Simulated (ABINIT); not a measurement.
# InAs (P6_3mc) in ABINIT: a series of runs, part 2 of 2

ABINIT 10.8.3 (patched build). The steps go on from the part before.

### 3 Single point, PBEsol

File run.abi:

```
pp_dirpath "./"
pseudos "In.GGA_PBE-JTH.xml, As.GGA_PBE-JTH.xml"

acell 3*1.0
rprim
     8.1473646477     0.0000000000     0.0000000000
    -4.0736823240     7.0558247588     0.0000000000
     0.0000000000     0.0000000000    13.3958633024
ntypat 2
znucl 49 33
natom 4
typat 1 1 2 2
xred
     0.3333333333     0.6666666667     0.0005881400
     0.6666666667     0.3333333333     0.5005881400
     0.3333333333     0.6666666667     0.3749118600
     0.6666666667     0.3333333333     0.8749118600

ecut 462.593566 eV
pawecutdg 34.0

kptopt 1
ngkpt 3 3 2
nshiftk 1
shiftk 0.0 0.0 0.0

ixc -116133

nband 34
occopt 3
tsmear 0.05 eV

nstep 100
tolvrs 1.0e-9

iomode 3
prtwf 0
prteig 0
prtebands 0
enunit 1
prtvol 2
prtden 1
prtvha 1
prtvclmb 1
prtpot 1
```

Potentials or basis: JTH PAW PBE v2.0.

Run with:

```bash
abinit run.abi > log 2>&1
```

run.abo:

```text
.Version 10.8.3 of ABINIT
 Symmetries : space group P6_3 m c (#186); Bravais hP (primitive hexag.)
================================================================================
 Values of the parameters that define the memory need of the present run
     intxc =       0    ionmov =       0      iscf =      17    lmnmax =      18
     lnmax =       6     mgfft =      50  mpssoang =       3    mqgrid =    3517
     natom =       4  nloc_mem =       2    nspden =       1   nspinor =       1
    nsppol =       1      nsym =      12    n1xccc =       1    ntypat =       2
    occopt =       3   xclevel =       2
       mpw =        2585          nfft =       51200          nkpt =           6
 PAW method is used; the additional fine FFT grid is defined by:
   mgfftf=        72    nfftf =    145800
================================================================================
================================================================================

--------------------------------------------------------------------------------
------------- Echo of variables that govern the present computation ------------
--------------------------------------------------------------------------------
 -outvars: echo values of preprocessed input variables --------
            acell      1.0000000000E+00  1.0000000000E+00  1.0000000000E+00 Bohr
              amu      1.14820000E+02  7.49215900E+01
             ecut      1.70000000E+01 Hartree
           enunit           1
              ixc     -116133
         kptrlatt        3    0    0      0    3    0      0    0    2
          kptrlen      2.44420939E+01
            natom           4
            nband          34
            ngfft          32      32      50
          ngfftdg          45      45      72
             nkpt           6
            nstep         100
             nsym          12
           ntypat           2
           occopt           3
        pawecutdg      3.40000000E+01 Hartree
         pawxcdev           0
        prtebands           0
           prteig           0
           prtpot           1
         prtvclmb           1
           prtvha           1
           prtvol           2
            prtwf           0
            rprim      8.1473646477E+00  0.0000000000E+00  0.0000000000E+00
                      -4.0736823240E+00  7.0558247588E+00  0.0000000000E+00
[... 256 lines left out ...]
)     Minimum=    1.1895E-03  at reduced coord.    0.0000    0.0000    0.1944
)Next minimum=    1.1895E-03  at reduced coord.    0.0000    0.0000    0.6944
   Integrated=    5.6000E+01

--- !EnergyTerms
iteration_state     : {dtset: 1, }
comment             : Components of total free energy in Hartree
kinetic             :  3.58468148819921E+01
hartree             :  1.22433509284792E+02
xc                  : -1.92313030994005E+01
Ewald energy        : -1.83252608159164E+02
psp_core            :  7.13850165550556E+00
local_psp           : -3.25195411742245E+02
PAW spherical_terms :  1.84856599242686E+01
internal            : -3.43774837254251E+02
'-kT*entropy'       : -3.45307291122404E-04
total_energy        : -3.43775182561542E+02
total_energy_eV     : -9.35459927446474E+03
...

--- !EnergyTermsDC
iteration_state     : {dtset: 1, }
comment             : '"Double-counting" decomposition of free energy'
band_energy         : -3.12610290548250E+01
Ewald energy        : -1.83252608159164E+02
psp_core            :  7.13850165550556E+00
xc_dc               : -1.26712219219969E+02
PAW spherical_terms : -9.68748462182921E+00
internal            : -3.43774839400282E+02
'-kT*entropy'       : -3.45307291122404E-04
total_energy_dc     : -3.43775184707573E+02
total_energy_dc_eV  : -9.35459933286122E+03
...

--- !EnergyTermsWithPAWCore
iteration_state     : {dtset: 1, }
comment             : 'Components of total free energy, including PAW core contributions'
Total energy        : -1.62769377432928E+04
Total energy DC     : -1.62769377454389E+04
Total energy (eV)   : -4.42918039834528E+05
Total energy DC (eV): -4.42918039892924E+05
...

 Cartesian components of stress tensor (hartree/bohr^3)
  sigma(1 1)= -9.37170012E-06  sigma(3 2)=  0.00000000E+00
  sigma(2 2)= -9.37170011E-06  sigma(3 1)=  0.00000000E+00
  sigma(3 3)=  4.93149675E-05  sigma(2 1)=  1.96867990E-13

-Cartesian components of stress tensor (GPa)         [Pressure= -2.9982E-01 GPa]
- sigma(1 1)= -2.75724937E-01  sigma(3 2)=  0.00000000E+00
- sigma(2 2)= -2.75724937E-01  sigma(3 1)=  0.00000000E+00
- sigma(3 3)=  1.45089644E+00  sigma(2 1)=  5.79205622E-09

== END DATASET(S) ==============================================================
================================================================================

 -outvars: echo values of variables after computation  --------
            acell      1.0000000000E+00  1.0000000000E+00  1.0000000000E+00 Bohr
           etotal     -3.4377518471E+02
            fcart      5.2878845410E-28 -3.4345817586E-27  2.3484337367E-03
                      -5.2878845410E-28  4.5031183057E-27  2.3484337367E-03
                      -2.6439422705E-28 -8.3956442988E-28 -2.3484337367E-03
                       2.6439422705E-28 -2.2897211723E-28 -2.3484337367E-03
            rprim      8.1473646477E+00  0.0000000000E+00  0.0000000000E+00
                      -4.0736823240E+00  7.0558247588E+00  0.0000000000E+00
                       0.0000000000E+00  0.0000000000E+00  1.3395863302E+01
           strten     -9.3717001230E-06 -9.3717001140E-06  4.9314967528E-05
                       0.0000000000E+00  0.0000000000E+00  1.9686798963E-13
           xangst     -5.2917809539E-11  2.4891877760E+00  4.1691983482E-03
                       2.1556998488E+00  1.2445938880E+00  3.5485619859E+00
                      -5.2917809539E-11  2.4891877760E+00  2.6576697851E+00
                       2.1556998488E+00  1.2445938880E+00  6.2020625727E+00
             xred      3.3333333333E-01  6.6666666667E-01  5.8814000000E-04
                       6.6666666667E-01  3.3333333333E-01  5.0058814000E-01
                       3.3333333333E-01  6.6666666667E-01  3.7491186000E-01
                       6.6666666667E-01  3.3333333333E-01  8.7491186000E-01
 Calculation completed.
```

Results:

* Free energy: -9354.5993 eV
* Largest force: 0.121 eV/Å
* Band gap on the k mesh: none (metal or under the smearing width)
* Valence electrons inside the program's atomic spheres: In 11.19; As 12.69

Forces on the atoms (eV/Å):
```
In   0.000  0.000  0.121
In   0.000  0.000  0.121
As   0.000  0.000 -0.121
As   0.000  0.000 -0.121
```

Caveat: the k mesh is coarse (spacing up to 0.56 Å⁻¹), so the values aren't converged; the cutoff is too short for stress, so the log's stress isn't used; the PAW data sets were made with another functional, which shifts forces and pressure a little; this crystal is a semiconductor, whose small gap the functional closes, so the metal is an error of the method.

### 4 Single point, LDA

File run.abi:

```
# Pseudopotentials
pp_dirpath "./"
pseudos "In.LDA_PW-JTH.xml, As.LDA_PW-JTH.xml"

# Structure
acell 8.1473646477 8.1473646478 13.3958633024
rprim
     1.0000000000     0.0000000000     0.0000000000
    -0.5000000000     0.8660254038     0.0000000000
     0.0000000000     0.0000000000     1.0000000000
ntypat 2
znucl 49 33
natom 4
typat 1 1 2 2
xred
     0.3333333333     0.6666666667     0.0005881400
     0.6666666667     0.3333333333     0.5005881400
     0.3333333333     0.6666666667     0.3749118600
     0.6666666667     0.3333333333     0.8749118600

# Plane-wave basis
ecut 17.0
pawecutdg 34.0

# k points
kptopt 1
ngkpt 4 4 2
nshiftk 1
shiftk 0.0 0.0 0.0

# Exchange and correlation
ixc 7

# Bands and occupations
nband 34
occopt 3
tsmear 0.00183747

# SCF cycle
nstep 100
tolvrs 1.0e-9

# Output
iomode 3
prtwf 0
prteig 0
prtebands 0
enunit 2
prtden 1
prtvha 1
prtvclmb 1
prtpot 1
```

Potentials or basis: JTH PAW LDA v2.0.

Run with:

```bash
abinit run.abi > log 2>&1
```

run.abo:

```text
.Version 10.8.3 of ABINIT
 Symmetries : space group P6_3 m c (#186); Bravais hP (primitive hexag.)
================================================================================
 Values of the parameters that define the memory need of the present run
     intxc =       0    ionmov =       0      iscf =      17    lmnmax =      18
     lnmax =       6     mgfft =      50  mpssoang =       3    mqgrid =    3517
     natom =       4  nloc_mem =       2    nspden =       1   nspinor =       1
    nsppol =       1      nsym =      12    n1xccc =       1    ntypat =       2
    occopt =       3   xclevel =       1
       mpw =        2591          nfft =       51200          nkpt =           8
 PAW method is used; the additional fine FFT grid is defined by:
   mgfftf=        72    nfftf =    145800
================================================================================
================================================================================

--------------------------------------------------------------------------------
------------- Echo of variables that govern the present computation ------------
--------------------------------------------------------------------------------
 -outvars: echo values of preprocessed input variables --------
            acell      8.1473646477E+00  8.1473646478E+00  1.3395863302E+01 Bohr
              amu      1.14820000E+02  7.49215900E+01
             ecut      1.70000000E+01 Hartree
           enunit           2
              ixc           7
         kptrlatt        4    0    0      0    4    0      0    0    2
          kptrlen      2.67917266E+01
            natom           4
            nband          34
            ngfft          32      32      50
          ngfftdg          45      45      72
             nkpt           8
            nstep         100
             nsym          12
           ntypat           2
           occopt           3
        pawecutdg      3.40000000E+01 Hartree
        prtebands           0
           prteig           0
           prtpot           1
         prtvclmb           1
           prtvha           1
            prtwf           0
            rprim      1.0000000000E+00  0.0000000000E+00  0.0000000000E+00
                      -5.0000000000E-01  8.6602540380E-01  0.0000000000E+00
                       0.0000000000E+00  0.0000000000E+00  1.0000000000E+00
          spgroup         186
           tolvrs      1.00000000E-09
           tsmear      1.83747000E-03 Hartree
            typat      1  1  2  2
           useylm           1
           xangst     -1.7640030922E-11  2.4891877760E+00  4.1691983482E-03
                       2.1556998488E+00  1.2445938880E+00  3.5485619859E+00
                      -1.7640030922E-11  2.4891877760E+00  2.6576697851E+00
                       2.1556998488E+00  1.2445938880E+00  6.2020625727E+00
            xcart     -3.3334827296E-11  4.7038831727E+00  7.8786430427E-03
                       4.0736823238E+00  2.3519415863E+00  6.7058102942E+00
                      -3.3334827296E-11  4.7038831727E+00  5.0222680270E+00
                       4.0736823238E+00  2.3519415863E+00  1.1720199678E+01
             xred      3.3333333333E-01  6.6666666667E-01  5.8814000000E-04
                       6.6666666667E-01  3.3333333333E-01  5.0058814000E-01
                       3.3333333333E-01  6.6666666667E-01  3.7491186000E-01
                       6.6666666667E-01  3.3333333333E-01  8.7491186000E-01
            znucl       49.00000   33.00000

================================================================================

 chkinp: Checking input parameters for consistency.

================================================================================
[... 145 lines left out ...]
    3      0.00000000000000     0.00000000000000    -0.00106211907031
    4     -0.00000000000000    -0.00000000000000    -0.00106211907031
 frms,max,avg= 6.1321473E-04 1.0621191E-03   0.000E+00  0.000E+00  6.077E-05 h/b

 cartesian forces (eV/Angstrom) at end:
    1     -0.00000000000000    -0.00000000000000     0.05461635853859
    2      0.00000000000000     0.00000000000000     0.05461635853859
    3      0.00000000000000     0.00000000000000    -0.05461635853859
    4     -0.00000000000000    -0.00000000000000    -0.05461635853859
 frms,max,avg= 3.1532769E-02 5.4616359E-02   0.000E+00  0.000E+00  3.125E-03 e/A
 length scales=  8.147364647700  8.147364647800 13.395863302400 bohr
              =  4.311399697555  4.311399697608  7.088785575193 angstroms
 Fermi (or HOMO) energy (hartree) =   0.13590   Average Vxc (hartree)=  -0.33775
 Eigenvalues (hartree) for nkpt=   8  k points:
 kpt#   1, nband= 34, wtk=  0.03125, kpt=  0.0000  0.0000  0.0000 (reduced coord)
  -1.15517   -1.15517   -1.15497   -1.15497   -1.15496   -1.15496   -1.15468   -1.15468
  -1.15468   -1.15468   -0.39502   -0.39075   -0.39050   -0.39050   -0.38980   -0.38980
  -0.38690   -0.38690   -0.38615   -0.38615   -0.29833   -0.24757   -0.07588    0.09803
   0.09803    0.11325    0.13168    0.13556    0.13556    0.15307    0.26938    0.26938
   0.27978    0.32636
      occupation numbers for kpt#   1
   2.00000    2.00000    2.00000    2.00000    2.00000    2.00000    2.00000    2.00000
   2.00000    2.00000    2.00000    2.00000    2.00000    2.00000    2.00000    2.00000
   2.00000    2.00000    2.00000    2.00000    2.00000    2.00000    2.00000    2.00000
   2.00000    1.99999    1.81712    1.09148    1.09148    0.00018    0.00000    0.00000
   0.00000    0.00000
 prteigrs : prtvol=0 or 1, do not print more k-points.

 Fermi (or HOMO) energy (eV) =   3.69801   Average Vxc (eV)=  -9.19061
 Eigenvalues (   eV  ) for nkpt=   8  k points:
 kpt#   1, nband= 34, wtk=  0.03125, kpt=  0.0000  0.0000  0.0000 (reduced coord)
 -31.43384  -31.43379  -31.42837  -31.42837  -31.42816  -31.42816  -31.42047  -31.42047
 -31.42035  -31.42035  -10.74917  -10.63295  -10.62606  -10.62606  -10.60688  -10.60688
 -10.52822  -10.52822  -10.50760  -10.50760   -8.11786   -6.73679   -2.06473    2.66743
   2.66743    3.08182    3.58321    3.68884    3.68884    4.16520    7.33014    7.33014
   7.61318    8.88058
 prteigrs : prtvol=0 or 1, do not print more k-points.

--- !EnergyTerms
iteration_state     : {dtset: 1, }
comment             : Components of total free energy in Hartree
kinetic             :  3.59524736439254E+01
hartree             :  1.22364251556542E+02
xc                  : -1.92482273981083E+01
Ewald energy        : -1.83252608157264E+02
psp_core            :  6.83062558041643E+00
local_psp           : -3.27437930005919E+02
PAW spherical_terms :  2.01520101076972E+01
internal            : -3.44639404672710E+02
'-kT*entropy'       : -1.93656198093183E-04
total_energy        : -3.44639598328908E+02
total_energy_eV     : -9.37812122578767E+03
...

--- !EnergyTermsDC
iteration_state     : {dtset: 1, }
comment             : '"Double-counting" decomposition of free energy'
band_energy         : -3.15381757936106E+01
Ewald energy        : -1.83252608157264E+02
psp_core            :  6.83062558041643E+00
xc_dc               : -1.26548677003187E+02
PAW spherical_terms : -1.01305740014158E+01
internal            : -3.44639409375061E+02
'-kT*entropy'       : -1.93656198093183E-04
total_energy_dc     : -3.44639603031259E+02
total_energy_dc_eV  : -9.37812135374515E+03
...

--- !EnergyTermsWithPAWCore
iteration_state     : {dtset: 1, }
comment             : 'Components of total free energy, including PAW core contributions'
Total energy        : -1.62690364602829E+04
Total energy DC     : -1.62690364649853E+04
Total energy (eV)   : -4.42703034970706E+05
Total energy DC (eV): -4.42703035098664E+05
...

 Cartesian components of stress tensor (hartree/bohr^3)
  sigma(1 1)=  8.37768747E-05  sigma(3 2)=  0.00000000E+00
  sigma(2 2)=  8.37768742E-05  sigma(3 1)=  0.00000000E+00
  sigma(3 3)=  1.05918293E-04  sigma(2 1)=  6.34497569E-14

-Cartesian components of stress tensor (GPa)         [Pressure= -2.6819E+00 GPa]
- sigma(1 1)=  2.46480075E+00  sigma(3 2)=  0.00000000E+00
- sigma(2 2)=  2.46480073E+00  sigma(3 1)=  0.00000000E+00
- sigma(3 3)=  3.11622378E+00  sigma(2 1)=  1.86675630E-09

== END DATASET(S) ==============================================================
================================================================================

 -outvars: echo values of variables after computation  --------
            acell      8.1473646477E+00  8.1473646478E+00  1.3395863302E+01 Bohr
           etotal     -3.4463960303E+02
            fcart     -7.9318268115E-28 -4.5794423447E-28  1.0621190703E-03
                       2.6439422705E-28  1.5264807816E-28  1.0621190703E-03
                       7.9318268115E-28  4.5794423447E-28 -1.0621190703E-03
                      -2.6439422705E-28 -1.5264807816E-28 -1.0621190703E-03
            rprim      1.0000000000E+00  0.0000000000E+00  0.0000000000E+00
                      -5.0000000000E-01  8.6602540380E-01  0.0000000000E+00
                       0.0000000000E+00  0.0000000000E+00  1.0000000000E+00
           strten      8.3776874702E-05  8.3776874160E-05  1.0591829330E-04
                       0.0000000000E+00  0.0000000000E+00  6.3449756933E-14
           xangst     -1.7640030922E-11  2.4891877760E+00  4.1691983482E-03
                       2.1556998488E+00  1.2445938880E+00  3.5485619859E+00
                      -1.7640030922E-11  2.4891877760E+00  2.6576697851E+00
                       2.1556998488E+00  1.2445938880E+00  6.2020625727E+00
             xred      3.3333333333E-01  6.6666666667E-01  5.8814000000E-04
                       6.6666666667E-01  3.3333333333E-01  5.0058814000E-01
                       3.3333333333E-01  6.6666666667E-01  3.7491186000E-01
                       6.6666666667E-01  3.3333333333E-01  8.7491186000E-01
 Calculation completed.
```

What came out:

```yaml
Free_energy: -9378.1214 eV
Largest_force: 0.055 eV/Å
Band_gap_on_the_k_mesh: none (metal or under the smearing width)
Valence_electrons_inside_the_program's_atomic_spheres: In 11.21; As 12.70
```

Forces in eV/Å, atoms in the order of the input:
```
In   0.000  0.000  0.055
In   0.000  0.000  0.055
As   0.000  0.000 -0.055
As   0.000  0.000 -0.055
```

Caveat: the k mesh is coarse (spacing up to 0.44 Å⁻¹), so the values aren't converged; the cutoff is too short for stress, so the log's stress isn't used; this crystal is a semiconductor, whose small gap the functional closes, so the metal is an error of the method.

### 5 Overview

| level | potentials or basis | k mesh | mesh quality | gap on the mesh (eV) | largest force (eV/Å) |
| --- | --- | --- | --- | --- | --- |
| PBEsol | JTH PAW PBE v2.0 | 6 × 6 × 3 | not flagged | none | 0.01 |
| PBEsol | JTH PAW PBE v2.0 | 3 × 3 × 2 | coarse | none | 0.12 |
| LDA | JTH PAW LDA v2.0 | 4 × 4 × 2 | coarse | none | 0.05 |

Alike in all rows: task single point; no spin polarisation; cell as given; cutoff (eV) 463; smearing fermi-dirac 0.05 eV.

Caveats: some runs use coarse meshes; this crystal is a semiconductor, whose small gap the functional closes, so the metal is an error of the method; the PAW data sets were made with another functional, which shifts forces and pressure a little (some runs).

Total energies depend on the potentials used, so only differences within one code and one set of settings carry meaning.
